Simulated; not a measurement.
## Two inputs for WO3

Cell: an entry of the Crystallography Open Database (COD) whose atoms were relaxed with PBE, the cell held.

```cif
data_WO3
_symmetry_space_group_name_H-M 'P4/nmm:1'
_symmetry_Int_Tables_number 129
_cell_length_a 5.5580
_cell_length_b 5.5580
_cell_length_c 3.7450
_cell_angle_alpha 90.000
_cell_angle_beta 90.000
_cell_angle_gamma 90.000
loop_
_atom_site_label
_atom_site_type_symbol
_atom_site_symmetry_multiplicity
_atom_site_Wyckoff_symbol
_atom_site_fract_x
_atom_site_fract_y
_atom_site_fract_z
W W 2 c 0.5000 0.0000 0.9935
O3 O 2 c 0.5000 0.0000 0.4989
O5 O 4 d 0.2500 0.7500 0.0000
```

One atom of each set is listed.

Reference run. The numbers come from a DFT calculation (PBE, plane waves and PAW, scalar-relativistic, 420 eV cutoff, Γ-centred 6×6×8 k-points, Fermi–Dirac smearing 0.02 eV).

Task: The input is changed as follows: `hamiltonian.pseudopotentials`: {kind: paw} → {kind: paw_fr}; `magnetization`: not typed → {noncollinear: true, spin_orbit: true}. What happens to V_zz (10²¹ V/m²) and η?

Result: 

| site | V_zz reference | η reference | V_zz changed | η changed |
| --- | --- | --- | --- | --- |
| W | -27.8 | 0.00 | -27.8 | 0.00 |
| O3 | 1.88 | 0.00 | 1.99 | 0.00 |
| O5 | 4.71 | 0.24 | 4.79 | 0.23 |

The largest change of V_zz is on O3, from 1.88 to 1.99. In per cent, |V_zz| changes by 0 on W, +2 to +6 on O (all sites that start above 0.5).

On the reference run: At this cell the PBE pressure is -6 GPa (principal stresses up to 15 GPa in size), so it isn't the equilibrium cell of PBE. The entry's cell may itself be off. Without spin–orbit coupling the gradients at and beside W can be off by some per cent, at some sites by more. With a gap of 0.5 eV on this mesh, the gradients can still move by some per cent as the k-mesh gets denser. The database positions were far from equilibrium, so the relaxed structure may not be the compound's real one.

Of two timed runs behind this (inputs of 8 atoms), the shorter needed 27 s of wall time and the longer 56 s, on one thread of Intel Xeon 6975P-C (Granite Rapids). Launch command: `dft run input.yaml --threads 1 --pin off --max-ram 3072MiB --backend cpu --events-out ev --progress --plain --runs-dir out`. The hosts were shared, and the program was a development build.
